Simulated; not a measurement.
Crystal: In2Se3.

```
CELL_PARAMETERS angstrom
3.97541 0.00000 0.00000
1.98610 3.44403 0.00000
0.01644 0.02833 9.86408
ATOMIC_POSITIONS crystal
In 0.66685 0.66583 0.18963
In 0.33315 0.33417 0.81037
Se 0.66656 0.66882 0.67635
Se 0.33344 0.33118 0.32365
Se 0.00000 0.00000 0.00000
```

The cell comes from a database or a generator and needn't be the stable form of this composition.

Base run:

* Program: an electronic-structure code
* Functional: r2SCAN
* Potentials or basis: built-in PAW
* Cutoff: 500 eV
* Density cutoff: 2000 eV
* k mesh: 8 × 8 × 4
* Occupations: fixed
* Spin: no spin polarisation

Its results: band gap on the k mesh 0.52 eV, indirect (least direct gap 0.89 eV); pressure -0.1 GPa; largest force 0.020 eV/Å.

Q: The run is repeated on the same cell with these changes: functional from r2SCAN to PBEsol; cutoff from 500 eV to 420 eV; density cutoff from 2000 eV to 1680 eV; level from r2scan to pbesol. What comes out?

A: Band gap on the k mesh 0.16 eV, indirect (least direct gap 0.52 eV); pressure -1.0 GPa; largest force 0.120 eV/Å.

Caveats: spin-orbit coupling is left out, which moves the levels of the heavy elements; the PAW data sets come from PBE, with cores solved anew for the run's functional, which leaves a small shift of forces and pressure.

Not every run made on this cell is shown here.

Wall times with 5 atoms in the input: PBEsol band structure, 15 s; r2SCAN band structure, 37 s. They ran on 2 threads of AMD EPYC 7R13 (Zen 3). Launch command: `dft run input.yaml --threads 2 --pin off --max-ram 20275MiB --backend cpu --events-out ev --progress --plain --runs-dir out`. Each time covers all that its run computed. The hosts were shared, and the program was a development build.
